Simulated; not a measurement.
**Quadrupolar parameters in CsAsH2O4**

The cell is a Materials Project structure (computed, not necessarily an observed phase).

Space group Fdd2 (No. 43); a = 11.2595, b = 11.7106, c = 7.9970 Å.

| site | Wyckoff | site symmetry | x | y | z |
| --- | --- | --- | --- | --- | --- |
| Cs | 8a | ..2 | 0.7500 | 0.2500 | 0.4912 |
| H | 16b | 1 | 0.4319 | 0.2918 | 0.3723 |
| As | 8a | ..2 | 0.7500 | 0.2500 | 0.0067 |
| O9 | 16b | 1 | 0.1288 | 0.7769 | 0.8712 |
| O10 | 16b | 1 | 0.2772 | 0.3701 | 0.6203 |

One atom of each set is listed; the run and its k-mesh use a cell of 16 atoms with edges of 7.09, 6.91, 8.12 Å.

Level of theory: DFT, r2SCAN, plane waves and PAW, scalar-relativistic, 500 eV cutoff, Γ-centred 4×4×4 k-points, Fermi–Dirac smearing 0.02 eV.

V_zz is the principal component of the electric field gradient with the largest magnitude, η = (V_xx − V_yy)/V_zz and C_Q = eQV_zz/h.

¹³³Cs: I = 7/2, Q = -3.430 mb; ²H: I = 1, Q = 2.858 mb; ⁷⁵As: I = 3/2, Q = 311.0 mb; O-17: I = 5/2, Q = -25.58 mb. Q values from Pyykkö, Mol. Phys. 116, 1328 (2018).

```tsv
site	atoms	first shell	V_zz (10²¹ V/m²)	η	C_Q (MHz)
Cs	2	8 O at 3.09–3.35 Å	3.64	1.00	-0.302
H	4	1 O at 1.06 Å; also 1 O at 1.49 Å	1.49	0.16	0.103
As	2	4 O at 1.70–1.77 Å	-8.07	0.58	-60.7
O9	4	1 H at 1.06 Å, 1 As at 1.77 Å, angle 111°; also 2 Cs at 3.16–3.35 Å	12.61	0.87	-7.80
O10	4	1 As at 1.70 Å; also 1 H at 1.49 Å, 2 Cs at 3.09–3.30 Å	14.72	0.20	-9.10
```

At H V_zz points along its bond to O (within 2°). At O10 V_zz points along its bond to As (within 3°).

At this cell the principal stresses reach 5 GPa in size with r2SCAN, which can matter for small gradients. The largest force is 1.3 eV/Å, so the atoms aren't at the calculated equilibrium and relaxing them would move these values. Without spin–orbit coupling (the program notes it for Cs) the gradients can shift by some per cent, and by up to a factor of two, as the program warns. Where η is near 1 the sign of V_zz means little.

The run took 89 s of wall time (89 s of CPU time) and 1.3 GiB at its peak, on 1 thread of Arm Neoverse V2 (aarch64; 8 cores open to the job, memory cap 2.5 GiB, no GPU), a shared host with a load of 0.3 a core.
